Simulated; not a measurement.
Relaxing Na₁₅CoH₁₆

Method: DFT PBE, scalar-relativistic, plane waves, PAW. Settings: 420 eV cutoff, 2×2×2 k-mesh, shifted by half a step, Gaussian smearing of 0.01 eV, collinear spin.

What was changed: Co on a Na site (Wyckoff letter a), charge +0, atoms relaxed at the host's cell.

In a supercell of 32 atoms the defect feels its periodic images.

Command:

```bash
dft run input.yaml --threads 4 --pin off --max-ram 6144MiB --backend cpu --events-out ev --progress --plain --runs-dir out
```

Input:

```yaml
crystal:
  lattice:
    - [-4.8309073878, 4.8309073878, 4.8309073878]
    - [4.8309073878, -4.8309073878, 4.8309073878]
    - [4.8309073878, 4.8309073878, -4.8309073878]
  atoms:
    - { symbol: Co, position: [0.5, 0.5, 0.0], spin: 3.0 }
    - { symbol: Na, position: [0.5, 0.75, 0.75] }
    - { symbol: Na, position: [0.5, 0.0, 0.5] }
    - { symbol: Na, position: [0.75, 0.25, 0.0] }
    - { symbol: Na, position: [0.5, 0.25, 0.25] }
    - { symbol: Na, position: [0.75, 0.5, 0.75] }
    - { symbol: Na, position: [0.75, 0.75, 0.5] }
    - { symbol: Na, position: [0.0, 0.0, 0.0] }
    - { symbol: Na, position: [0.75, 0.0, 0.25] }
    - { symbol: Na, position: [0.0, 0.25, 0.75] }
    - { symbol: Na, position: [0.0, 0.5, 0.5] }
    - { symbol: Na, position: [0.25, 0.75, 0.0] }
    - { symbol: Na, position: [0.0, 0.75, 0.25] }
    - { symbol: Na, position: [0.25, 0.0, 0.75] }
    - { symbol: Na, position: [0.25, 0.25, 0.5] }
    - { symbol: Na, position: [0.25, 0.5, 0.25] }
    - { symbol: H, position: [0.5, 0.75, 0.25] }
    - { symbol: H, position: [0.5, 0.0, 0.0] }
    - { symbol: H, position: [0.5, 0.25, 0.75] }
    - { symbol: H, position: [0.75, 0.5, 0.25] }
    - { symbol: H, position: [0.5, 0.5, 0.5] }
    - { symbol: H, position: [0.75, 0.75, 0.0] }
    - { symbol: H, position: [0.75, 0.0, 0.75] }
    - { symbol: H, position: [0.0, 0.25, 0.25] }
    - { symbol: H, position: [0.75, 0.25, 0.5] }
    - { symbol: H, position: [0.0, 0.5, 0.0] }
    - { symbol: H, position: [0.0, 0.75, 0.75] }
    - { symbol: H, position: [0.25, 0.0, 0.25] }
    - { symbol: H, position: [0.0, 0.0, 0.5] }
    - { symbol: H, position: [0.25, 0.25, 0.0] }
    - { symbol: H, position: [0.25, 0.5, 0.75] }
    - { symbol: H, position: [0.25, 0.75, 0.5] }
  host:
    lattice:
      - [0.0, 2.4154536939, 2.4154536939]
      - [2.4154536939, 0.0, 2.4154536939]
      - [2.4154536939, 2.4154536939, 0.0]
    atoms:
      - { symbol: Na, position: [0.0, 0.0, 0.0] }
      - { symbol: H, position: [0.5, 0.5, 0.5] }
basis:
  ecutwfc: 420
  xc_grid: 2
kpoints:
  mp_grid: { grid: [2, 2, 2], shift: [0.5, 0.5, 0.5] }
hamiltonian:
  xc: pbe
scf:
  occupations: { method: gaussian, width: 0.01 }
output:
  forces: true
  stress: false
  eigenvalues: true
  populations: true
  charged_corrections:
    defect_position: [0.5, 0.5, 0.0]
    epsilon: [[10.1098, 0.0, 0.0], [0.0, 10.1098, 0.0], [0.0, 0.0, 10.1098]]
magnetization:
  spin_polarized: true
relax:
  adjacent_minimum: "off"
  f_tol: 0.025
  max_steps: 45
```

F is the free energy.

Steps:

```csv
step,F − F(1) (eV),largest force component (eV/Å)
1,0.0000,0.574
2,-0.6262,0.396
3,-1.0137,0.202
4,-1.1178,0.024
5,-1.1178,0.024
```

Relaxed structure:

```xyz
32
Lattice="-4.8309 4.8309 4.8309 4.8309 -4.8309 4.8309 4.8309 4.8309 -4.8309" Properties=species:S:1:pos:R:3 pbc="T T T"
Co    0.0000    0.0000    4.8309
Na    4.8309    2.5084    2.3225
Na    0.0000    4.8309    0.0000
Na   -2.3225    2.3225    4.8309
Na    0.0000    2.3225    2.5084
Na    2.5084    4.8309    2.3225
Na    2.3225    2.3225    4.8309
Na    0.0000    0.0000    0.0000
Na   -2.5084    4.8309    2.3225
Na    4.8309    2.5084   -2.3225
Na    4.8309    0.0000    0.0000
Na    2.3225   -2.3225    4.8309
Na    4.8309   -2.5084    2.3225
Na    2.5084    4.8309   -2.3225
Na    2.5084    2.5084    0.0000
Na    2.3225    0.0000    2.5084
H     1.8516    0.0000    4.8309
H    -2.4155    2.4155    2.4155
H     2.9793    4.8309    0.0000
H     0.0000    1.8516    4.8309
H     2.4155    2.4155    2.4155
H     0.0000    0.0000    6.6825
H     0.0000    7.2464    0.0000
H     2.4155    0.0000    0.0000
H     0.0000    4.8309    2.4155
H     2.4155   -2.4155    2.4155
H     7.2464    0.0000    0.0000
H     0.0000    2.4155    0.0000
H     2.4155    2.4155   -2.4155
H     0.0000    0.0000    2.9793
H     4.8309    2.9793    0.0000
H     4.8309    0.0000    2.4155
```

The run converged. The run took 24 s on 4 threads of Arm Neoverse V2, on a shared host, peak memory 1.2 GiB.